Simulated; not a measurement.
# AlAs: the cell at several levels of theory

The task here is to estimate one member of a computed series from the others.

The runs shown are made with an electronic-structure code. PAW datasets, plane waves, zero pressure. No spin polarisation and no zero-point or thermal motion.

**Starting point**

The symmetry is P6_3mc (No. 186, hexagonal); a = 4.002 Å, c = 6.578 Å in the conventional setting, 22.81 Å³ an atom. Al has 4 As at 2.45–2.46 Å; As has 4 Al at 2.45–2.46 Å.

Coordinates:

```cif
data_structure
_symmetry_space_group_name_H-M 'P 1'
_symmetry_Int_Tables_number 1
_cell_length_a 4.0024
_cell_length_b 4.0024
_cell_length_c 6.5778
_cell_angle_alpha 90.000
_cell_angle_beta 90.000
_cell_angle_gamma 120.000
_cell_volume 91.25
loop_
_atom_site_label
_atom_site_type_symbol
_atom_site_fract_x
_atom_site_fract_y
_atom_site_fract_z
_atom_site_occupancy
Al1 Al 0.33333 0.66667 0.00068 1
Al2 Al 0.66667 0.33333 0.50068 1
As1 As 0.33333 0.66667 0.37532 1
As2 As 0.66667 0.33333 0.87532 1
```

Set-up of the first run:

Input file input.yaml:

```yaml
crystal:
  lattice:
    - [4.002394052, 0.0, 0.0]
    - [-2.001197026, 3.466174925, 0.0]
    - [0.0, 0.0, 6.577805]
  atoms:
    - { symbol: Al, position: [0.33333333, 0.66666667, 0.000683] }
    - { symbol: Al, position: [0.66666667, 0.33333333, 0.500683] }
    - { symbol: As, position: [0.33333333, 0.66666667, 0.375317] }
    - { symbol: As, position: [0.66666667, 0.33333333, 0.875317] }
kpoints:
  mp_grid: { grid: [6, 6, 4] }
hamiltonian:
  xc: pbe
scf:
  occupations: { method: fermi_dirac, width: 0.02 }
relax:
  f_tol: 0.005
  cell: {}
output:
  write_density: true
  write_potential: true
  elf: true
  volumetric_format: npy
```

The run is started by

```bash
$ dft run input.yaml --threads 2 --pin off --max-ram 2211MiB --backend cpu --events-out ev --progress --plain --runs-dir out
```

Steps of the session up to this table: PBE: cell and atoms; Relaxing with r2SCAN; PBEsol: cell and atoms; Relaxation with LDA.

One table of the session follows, with a row left open; its other results are not shown here.

It belongs to the step «The cells side by side». 

```
 level  a (Å)  c (Å)  volume (Å³/atom)
   PBE  4.043  6.638            23.490
r2SCAN  4.006  6.586            22.888
PBEsol  4.005  6.576            22.840
   LDA      ?      ?                 ?
```

Estimate the missing values for LDA.

As computed: a (Å): 3.972; c (Å): 6.525; volume (Å³/atom): 22.292. In the column «a (Å)» it is the lowest.

In words: From the start to the first minimum the volume moved by +3.0 %. The volume runs from LDA (least) to PBE (most), a spread of 5.4 %, or 1.8 % in length if all axes shared it alike.

Wall times with 4 atoms in the input: LDA relaxation, 11 s; PBEsol relaxation, 11 s; PBE relaxation, 13 s; r2SCAN relaxation, 24 s. They ran on 2 threads of Arm Neoverse N1. The times give a sense of scale, and aren't a controlled comparison. The hosts were shared, and the program was a development build.
